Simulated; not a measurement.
Task: a point defect in a supercell of PbSe, space group Fm-3m, with the program through its Python package. Give the script and its output. Settings (first run): PBEsol, PAW, cutoff 470 eV, 2×2×2 k-points, Fermi-Dirac smearing of 0.02 eV.

```
Pb Se
1.0
     0.00000    3.06065    3.06065
     3.06065    0.00000    3.06065
     3.06065    3.06065    0.00000
Pb Se
1 1
Direct
  0.00000 0.00000 0.00000
  0.50000 0.50000 0.50000
```

The script, `run_defect.py`:
```python
"""A substitution in a supercell of PbSe, against the perfect cell."""

import warnings

import dft as az
import numpy as np


def main() -> None:
    warnings.simplefilter("ignore", az.DeckWarning)

    lattice = az.Lattice.of(
        (0.0, 3.06065, 3.06065),
        (3.06065, 0.0, 3.06065),
        (3.06065, 3.06065, 0.0),
    )
    sites = [
        ("Pb", (0.0, 0.0, 0.0)),
        ("Se", (0.5, 0.5, 0.5)),
    ]
    system = az.Crystal(lattice=lattice)
    for symbol, position in sites:
        system = system.atom(symbol, position)
    host = system.supercell(2, 2, 2)
    defective = host.substitution("Te", at=(0.5, 0.5, 0.5), replaces="Se")

    def settled(structure):
        return (
            structure.calculation()
            .basis(470)  # cutoff of the orbital basis
            .scf(tolerance=1e-09)
            .kpoints(2, 2, 2)  # sampling of the Brillouin zone
            .functional(az.Functional.PBESOL)
            .occupations("fermi_dirac", width=0.02)
            .band_table()
        )


    perfect = settled(host).run(threads=1, pin="off").report
    calculation = settled(defective).forces()
    done = calculation.run(threads=1, pin="off")
    rep = done.report

    n_host, n_defect = len(perfect["lattice"]["sites"]), len(rep["lattice"]["sites"])
    print(f"perfect cell: {n_host} atoms, F = {perfect['free_energy_ev']:.4f} eV")
    print(f"defect cell:  {n_defect} atoms, F = {rep['free_energy_ev']:.4f} eV")
    # chemical potentials are still to be added to this difference
    print(f"difference {rep['free_energy_ev'] - perfect['free_energy_ev']:.4f} eV (no chemical potentials)")

    pull = np.linalg.norm(rep["forces_ev_ang"], axis=1)
    for atom in np.argsort(-pull)[:5]:
        print(f"force on {done.lattice.sites[atom].symbol}{atom}: {pull[atom]:.3f} eV/A")

    for site in done.lattice.sites:
        print(f"{site.symbol:2s}", " ".join(f"{v:8.4f}" for v in site.position_ang))


if __name__ == "__main__":
    main()
```

```console
$ python run_defect.py
perfect cell: 16 atoms, F = -137441.6532 eV
defect cell:  16 atoms, F = -138918.3792 eV
difference -1476.7260 eV (no chemical potentials)
force on Pb12: 0.558 eV/A
force on Pb8: 0.558 eV/A
force on Pb10: 0.558 eV/A
force on Pb4: 0.558 eV/A
force on Pb6: 0.558 eV/A
Pb   0.0000   0.0000   0.0000
Te   3.0606   3.0606   3.0606
Pb   3.0606   3.0606   0.0000
Se   6.1213   6.1213   3.0606
Pb   3.0606   0.0000   3.0606
Se   6.1213   3.0606   6.1213
Pb   6.1213   3.0606   3.0606
Se   9.1820   6.1213   6.1213
Pb   0.0000   3.0606   3.0606
Se   3.0606   6.1213   6.1213
Pb   3.0606   6.1213   3.0606
Se   6.1213   9.1820   6.1213
Pb   3.0606   3.0606   6.1213
Se   6.1213   6.1213   9.1820
Pb   6.1213   6.1213   6.1213
Se   9.1820   9.1820   9.1820
```

Total energies depend on the potentials; only differences at equal settings carry meaning. A total without «per atom» is that of the whole cell that was run. The k-point mesh is coarse, and energy and stress weren't tested for convergence. The gap on the mesh is very small: such values hang on mesh and functional, which can close or open them. The atoms stand at ideal sites; relaxing them can change energy and levels by an eV or more. The difference holds no chemical potentials. Spin-orbit coupling, which matters for elements this heavy, is left out. The starting cell is as deposited in a crystallographic database; the results hold for this polymorph, which needn't be the stable one. The supercell is small, so the defect meets its images and the energies aren't those of an isolated defect; a partly filled defect level may also lower its energy by spin or distortion. For a charged cell the difference holds no correction, alignment or term for the electrons' reservoir. Run time: 28 s on 1 thread of Arm Neoverse V2 (shared host), peak memory 1 GiB.
